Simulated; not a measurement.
# NbAl3: the effect of functional

Crystal: NbAl3.

```
Nb Al
1.0
    -1.87785    1.87785    4.20482
     1.87785   -1.87785    4.20482
     1.87785    1.87785   -4.20482
Nb Al
1 3
Direct
  0.00000 0.00000 0.00000
  0.25000 0.75000 0.50000
  0.75000 0.25000 0.50000
  0.50000 0.50000 0.00000
```

The cell comes from a database or a generator and needn't be the stable form of this composition.

The cell isn't the ideal one: volume scaled by 0.94.

Alike in all runs:

| Property | Result |
| --- | --- |
| Program | unnamed code |
| Task | single point |
| Potentials or basis | all-electron LAPW, scalar-relativistic |
| Cutoff | 199 eV (chosen from the basis error) |
| Basis error allowed | 0.002 eV/atom |
| k mesh | 10 × 10 × 10 |
| Occupations | fermi-dirac, width 0.05 eV |
| Spin | no spin polarisation |

| functional | pressure (GPa) |
| --- | --- |
| LDA | 4.6 |
| PBEsol | 8.0 |
| r2SCAN | ? |

What does the run with functional r2SCAN give?

Pressure 9.4 GPa.

Wall time of the runs with 4 atoms in the input: PBEsol single point, 19 s; LDA single point, 20 s; r2SCAN single point, 22 s. They ran on 2 threads of Arm Neoverse V2. This isn't a like-for-like benchmark. The hosts were shared, and the program was a development build.
